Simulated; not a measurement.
## Na2Te: where the heat goes in a short trajectory

Method: DFT PBE, scalar-relativistic, plane waves, PAW. The runs took a 420 eV cutoff, a shifted (0.5, 0.5, 0.0 steps) 2×2×1 mesh and Fermi–Dirac smearing (0.069 eV). The mesh is coarse. No spin polarisation.

18 atoms start on the lattice sites below (V = 598.6 Å³, 1.02 times the source cell's; static pressure -0.27 GPa, largest force component 0.01 eV/Å) with velocities drawn for 800 K; Langevin thermostat aiming at the same temperature, fixed cell, 46 steps of 3 fs.

```
Na Te
1.0
     7.36244    3.68122   -3.68122
     3.68122    7.36244    3.68122
     7.36244   -3.68122    3.68122
Na Te
12 6
Direct
  0.45833 0.33333 0.62500
  0.79167 0.66667 0.62500
  0.95833 0.33333 0.12500
  0.29167 0.66667 0.12500
  0.62500 0.00000 0.12500
  0.12500 0.00000 0.62500
  0.37500 0.00000 0.87500
  0.70833 0.33333 0.87500
  0.87500 0.00000 0.37500
  0.20833 0.33333 0.37500
  0.54167 0.66667 0.37500
  0.04167 0.66667 0.87500
  0.50000 0.00000 0.50000
  0.83333 0.33333 0.50000
  0.00000 0.00000 0.00000
  0.33333 0.33333 0.00000
  0.66667 0.66667 0.00000
  0.16667 0.66667 0.50000
```

```
t (fs) T (K) kinetic energy (meV/atom) potential energy over the first frame (meV/atom) P with the kinetic part (GPa)
   0.0    756                       97.7                                               0.0                           0.04
   9.0    675                       87.3                                               5.4                           0.08
  18.0    378                       48.9                                              16.3                           0.08
  27.0    351                       45.4                                              25.0                           0.18
  36.0    390                       50.4                                              31.7                           0.29
  45.0    608                       78.7                                              39.8                           0.47
  54.0    549                       71.0                                              47.6                           0.54
  63.0    764                       98.8                                              54.4                           0.72
  72.0    651                       84.1                                              60.1                           0.75
  81.0    799                      103.3                                              62.5                           0.84
  90.0    854                      110.4                                              59.4                           0.83
  99.0   1070                      138.3                                              60.0                           0.92
 108.0    923                      119.3                                              67.1                           0.94
 117.0    841                      108.7                                              77.2                           1.00
 126.0    566                       73.2                                              83.1                           0.92
 135.0    456                       58.9                                              83.3                           0.84
```

T counts 3N degrees of freedom. Means over every step of the second half, not only the rows shown: T = 765 K, kinetic energy 98.9 meV/atom, potential energy 69.1 meV/atom, P = 0.88 GPa.

Does the potential energy follow equipartition for harmonic vibrations?

In a harmonic crystal each vibration holds as much potential as kinetic energy on average; T is counted on all 3N degrees of freedom here, and the thermostat also drives the centre of mass, which has no potential energy, so the share is (N − 1)/N of the kinetic energy, 93.4 meV/atom. The run has 69.1, a ratio of 0.74. The deficit can mean that slow modes haven't yet taken up their share, that the thermostat is still feeding kinetic energy, or that the atoms found a lower arrangement than the start. So short a run gives a rough mean.

Split the rise of pressure into the kinetic part and the rest. Can a thermal Grüneisen parameter be estimated?

The program counts the kinetic part as N k_B T/V = 0.32 GPa. The pressure lies 1.15 GPa over the static one in all, so the forces add 0.83 GPa. For a harmonic mode with ω ∝ V^(−γ) and an amplitude that scales with the cell, the forces add (2γ − 2/3)U/V, which needs no equipartition; when U equals the kinetic energy K, this and the kinetic part 2K/(3V) sum to the Mie–Grüneisen γE_th/V. With U = N × 69.1 meV, γ = 1/3 + V ΔP_forces/(2U) = 1.58, for harmonic vibrations a mean over the modes weighted by their potential energy, for uniform scaling of the cell (in a layered or otherwise anisotropic crystal this differs from γ under hydrostatic pressure). Most solids fall between 1 and 3, and tetrahedral, framework and layered ones often lower; anharmonic motion and pressure swings in a cell of 18 atoms make this value uncertain by tenths or more.

Cost: 1 run of about 5.7 core-minutes (earlier runs that led there not counted), on Intel Xeon 6975P-C (Granite Rapids) (shared hosts).